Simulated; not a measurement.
TaS2:

```
CELL_PARAMETERS angstrom
1.66881 0.96349 6.32841
-1.66881 0.96349 6.32841
0.00000 -1.92698 6.32841
ATOMIC_POSITIONS crystal
Ta 0.16675 0.16675 0.16675
S 0.41845 0.41845 0.41845
S 0.58181 0.58181 0.58181
```

Measurements of this composition are mostly on another form, of space group No. 194.

Program: an electronic-structure code. Alike in all runs: task single point; potentials or basis built-in PAW; no spin polarisation; cell as given; k mesh 5 × 5 × 5; smearing fermi-dirac 0.05 eV; the mesh is coarse, so values aren't converged.

Order these runs on this cell by their pressure, lowest first.
A. level r2SCAN50; cutoff (eV) 500
B. level HF; cutoff (eV) 420
C. level r2SCANh; cutoff (eV) 500
D. level B3LYP; cutoff (eV) 420

A (-4.1 GPa), C (-1.1 GPa), D (3.5 GPa), B (5.1 GPa).

Caveats: all runs use coarse meshes; the PAW data sets come from PBE, with cores solved anew for the run's functional, which leaves a small shift of forces and pressure; the thresholds are loose for stress.

Time and hardware: 4 timed runs behind this (inputs of 3 atoms) took 19 to 50 s of wall time each, on one NVIDIA H100 GPU, with 2 threads of AMD EPYC 7R13 (Zen 3). The hosts were shared with other jobs. The program was a development build.
